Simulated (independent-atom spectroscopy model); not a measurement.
# Ion backscattering of SrBe₃O₄

Material: SrBe₃O₄, density 3.632 g/cm³ (from a cell in the Crystallography Open Database). Calculated for a thin film: kinematic factor at the mean atomic weight, Rutherford cross section in the laboratory frame with L'Ecuyer screening, area = atoms × cross section. Energy loss, isotope splitting and nuclear resonances are left out, resolution is ideal, and atoms about as light as the ion give no peak.

Conditions: 2 MeV ⁴He ions, scattering angle 150°.

```
energy (keV)  assignment  relative intensity  kinematic factor  cross section (b/sr)
         334          Be                 2.3            0.1671                0.0162
         770           O                16.0            0.3848                0.0850
        1686          Sr               100.0            0.8431                  2.13
```

Question: How do the shares of the listed intensity compare with the atomic fractions?

Answer: Sr: 84.6 % of the intensity, 12.5 % of the atoms; O: 13.5 % of the intensity, 50.0 % of the atoms; Be: 1.9 % of the intensity, 37.5 % of the atoms. The Rutherford cross section grows roughly as Z².
